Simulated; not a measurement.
## SnS: electron density at the nuclei under pressure

```
Sn S
1.0
     0.00000    2.90000    2.90000
     2.90000    0.00000    2.90000
     2.90000    2.90000    0.00000
Sn S
1 1
Direct
  0.50000 0.50000 0.50000
  0.00000 0.00000 0.00000
```

Atom numbers follow the list: Sn1, S2.

The cell is COD entry 1537798, as deposited and not checked against the literature; nothing was relaxed.

No spin–orbit coupling, which matters for the heavy atoms here.

Method: DFT, PBE, all-electron PAW with datasets made for the crystal, scalar-relativistic.

The runs use a Γ-centred 9×9×9 k mesh, Fermi–Dirac smearing of 0.03 eV, cutoff 260 eV (chosen by the program for this cell), no spin polarisation.

The contact density is the mean electron density over the nuclear volume; its changes set Mössbauer isomer shifts. Changes below are taken from the unscaled cell, where it is 1.23641e+06 e/Å³ at Sn1, 19789.9 e/Å³ at S2.

The datasets are made afresh for each cell, so very small changes are uncertain.

**Question.** Does compression raise or lower the contact density at Sn1?

**Answer.** It lowers it, by 6.34 e/Å³ over the whole range.

**Question.** Tabulate the changes with volume.

**Answer.** 
```json
{"V/V(cell)": "0.9400", "P (GPa)": "5.6", "Δρ(0) Sn1 (e/Å³)": "-3.53", "Δρ(0) S2 (e/Å³)": "0.19"}
{"V/V(cell)": "0.9600", "P (GPa)": "4.1", "Δρ(0) Sn1 (e/Å³)": "-2.26", "Δρ(0) S2 (e/Å³)": "0.12"}
{"V/V(cell)": "0.9800", "P (GPa)": "2.7", "Δρ(0) Sn1 (e/Å³)": "-1.08", "Δρ(0) S2 (e/Å³)": "0.06"}
{"V/V(cell)": "0.9900", "P (GPa)": "2.0", "Δρ(0) Sn1 (e/Å³)": "-0.53", "Δρ(0) S2 (e/Å³)": "0.03"}
{"V/V(cell)": "1.0000", "P (GPa)": "1.4", "Δρ(0) Sn1 (e/Å³)": "0.00", "Δρ(0) S2 (e/Å³)": "0.00"}
{"V/V(cell)": "1.0100", "P (GPa)": "0.8", "Δρ(0) Sn1 (e/Å³)": "0.51", "Δρ(0) S2 (e/Å³)": "-0.03"}
{"V/V(cell)": "1.0200", "P (GPa)": "0.3", "Δρ(0) Sn1 (e/Å³)": "1.00", "Δρ(0) S2 (e/Å³)": "-0.05"}
{"V/V(cell)": "1.0400", "P (GPa)": "-0.7", "Δρ(0) Sn1 (e/Å³)": "1.94", "Δρ(0) S2 (e/Å³)": "-0.10"}
{"V/V(cell)": "1.0600", "P (GPa)": "-1.7", "Δρ(0) Sn1 (e/Å³)": "2.81", "Δρ(0) S2 (e/Å³)": "-0.14"}
```

Timing: 9 timed runs behind this (inputs of 2 atoms) needed 3.3 to 6.6 s of wall time each (median 3.4 s), on one thread of Intel Xeon Platinum 8488C (Sapphire Rapids). Launch command: `dft run input.yaml --threads 1 --pin off --max-ram 3072MiB --backend cpu --events-out ev --progress --plain --runs-dir out`. The hosts were shared with other jobs. The program was a development build.
